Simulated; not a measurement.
## SrRh$_{2}$: pressure against volume

SrRh$_{2}$, Fd-3m, a = 7.690 Å. The structure is a COD entry; whether it is the stable form wasn't checked. The program: r2SCAN, PAW, 500 eV, Γ-centred 8×8×8 mesh on 6 atoms, Gaussian smearing 0.10 eV; no spin polarisation. Symmetry fixes shape and atoms, so the cell is only scaled; pressure is positive in compression.

```
V (Å³/atom) P (GPa)
     17.813     8.48
     18.381     3.88
     18.950     0.00
     19.518        ?
     20.087    -6.02
```

**Question.** Take V0 = 18.950 Å³/atom, fit the third-order Birch–Murnaghan form to the other rows, and predict the missing pressure.

**Answer.** With the Eulerian strain f = ½[(V0/V)^(2/3) − 1] and y = P/[3f(1 + 2f)^(5/2)], the form is the line y = B0 + 1.5 B0 (B0′ − 4) f. Rows (f, y): 0.02106, 121.1; 0.01027, 119.7; -0.01905, 116.1. Means f = 0.004093, y = 118.97; Σ(Δf)² = 0.0008616, ΣΔfΔy = 0.1071; the slope is their ratio. y = 118.5 + 124.3 f GPa, so B0 = 118.5 GPa and B0′ = 4 + 2 × (124.3)/(3 × 118.5) = 4.70. At V = 19.518, f = -0.00975, y = 117.29 and P = -3.27 GPa. The run gave -3.27 GPa, the same to the digits shown.

Cost: 5 runs of about 1.7 core-minutes in all, on Intel Xeon 6975P-C (Granite Rapids) (shared hosts).